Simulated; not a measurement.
Electron masses and the choice of a transistor channel

Plane-wave DFT, PBE, scalar-relativistic PAW potentials, cutoff 420 eV, no spin-orbit coupling; no spin polarisation. Relaxed crystals whose conduction band edge is a single valley at Γ; masses by central differences along the Cartesian axes of the standard setting.

| crystal | gap (eV) | gap kind | m_x | m_y | m_z (mₑ) |
| --- | --- | --- | --- | --- | --- |
| Ga₂Se₃ (Cc) | 1.04 | direct | 0.16 | 0.162 | 0.124 |
| InGaO₃ (P6_3/mmc) | 1.34 | indirect | 0.19 | 0.19 | 0.16 |
| Na₃AuS₂ (R-3c) | 2.31 | indirect | 2.99 | 2.99 | 0.177 |
| MgO (Fm-3m) | 4.46 | direct | 0.337 | 0.337 | 0.337 |
| In₂S₃ (R-3c) | 0.25 | indirect | 0.06 | 0.06 | 0.0617 |

Question: Take a film 7 nm thick, normal along z, current along x, at 300 K. Work out the injection velocity, the density-of-states capacitance and the confinement shift.

Answer: For a non-degenerate gas v_T = √(2k_BT/πm_x) = 5.38×10⁶ cm/s ÷ √(m_x/mₑ); one valley with both spins has C_Q = e²√(m_x m_y)/πħ² = 66.9 μF/cm² × √(m_x m_y)/mₑ; hard walls lift the first subband by ħ²π²/(2m_z t²) = 376 meV nm² ÷ (t² m_z/mₑ).
| crystal | v_T (10⁷ cm/s) | C_Q (μF/cm²) | shift (meV) |
| --- | --- | --- | --- |
| Ga₂Se₃ (Cc) | 1.34 | 10.8 | 62 |
| InGaO₃ (P6_3/mmc) | 1.23 | 12.7 | 48 |
| Na₃AuS₂ (R-3c) | 0.31 | 200.0 | 43 |
| MgO (Fm-3m) | 0.93 | 22.5 | 23 |
| In₂S₃ (R-3c) | 2.20 | 4.0 | 124 |

Question: With a gate oxide of 1 nm equivalent thickness (3.45 μF/cm²), which gives the most current per gate overdrive in the ballistic limit?

Answer: The gate capacitance is the series value C_G = 1/(1/C_ox + 1/C_Q), and the current goes as C_G v_T: In₂S₃ (R-3c) 1.00, Ga₂Se₃ (Cc) 0.86, InGaO₃ (P6_3/mmc) 0.82, MgO (Fm-3m) 0.68, Na₃AuS₂ (R-3c) 0.26 (relative). For an isotropic mass C_G v_T peaks where C_Q = C_ox, at about 0.05 mₑ. The lightest mass wins here, since its C_Q of 4.0 μF/cm² costs less than its speed gains. C_Q is the degenerate value and v_T the non-degenerate one; at high drain bias only forward-going states fill, which halves C_Q, while degeneracy raises the velocity, so values within about 10 % of each other aren't ranked. Scattering and the charge centroid are left out, and so are side valleys, which confinement lifts less and can make the lowest. Members with gaps over 3 eV here are hard to dope and contact. Compounds of alkali metals are ruled out in practice, since their ions drift in the gate field. Where the shift is under 25 meV (MgO (Fm-3m)) higher subbands (the second lies three shifts above the first) fill in part at 300 K, so C_Q is larger than given. Where the shift is over a third of the gap (In₂S₃ (R-3c)) the band isn't parabolic that far up, so the true shift is smaller and the mass larger. Semilocal functionals give gaps too small and so, as a rule, masses too light.

Spin-orbit coupling, left out, matters for the members with heavy elements.

Cost: about 29 core-minutes for the runs cited, on Intel Xeon Platinum 8488C (Sapphire Rapids), Arm Neoverse V2, AMD EPYC 9R45 (Zen 5) and other processors (shared hosts).